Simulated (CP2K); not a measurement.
TlCl:

```xyz
2
Lattice="3.8340 0.0000 0.0000 0.0000 3.8340 0.0000 0.0000 0.0000 3.8340" Properties=species:S:1:pos:R:3 pbc="T T T"
Tl    0.0000    0.0000    0.0000
Cl    1.9170    1.9170    1.9170
```

Base run:

- Program: CP2K 2026.2
- Functional: PBE
- Potentials or basis: GTH_POTENTIALS Tl GTH-PBE-q13, Cl GTH-PBE-q7; DZVP-MOLOPT-SR-GTH basis
- Density cutoff: 6123 eV
- k mesh: 7 × 7 × 7
- Occupations: fermi-dirac, width 0.05 eV
- Spin: no spin polarisation

Its results: pressure 1.5 GPa.

The run is repeated on the same cell with these changes: functional from PBE to LDA. What comes out?

Pressure -2.6 GPa.

LDA binds more tightly than PBE, so the same cell stands under less pressure.

Caveats: the basis of atomic orbitals isn't converged, which shifts pressures, moduli and gaps; the potentials were made for another functional, which shifts forces and pressure (some runs).

Wall time of the runs with 2 atoms in the input: LDA band structure, 16 s; PBE band structure, 17 s. They ran on one thread of Arm Neoverse V1. The times give a sense of scale, and aren't a controlled comparison. The hosts were shared with other jobs.
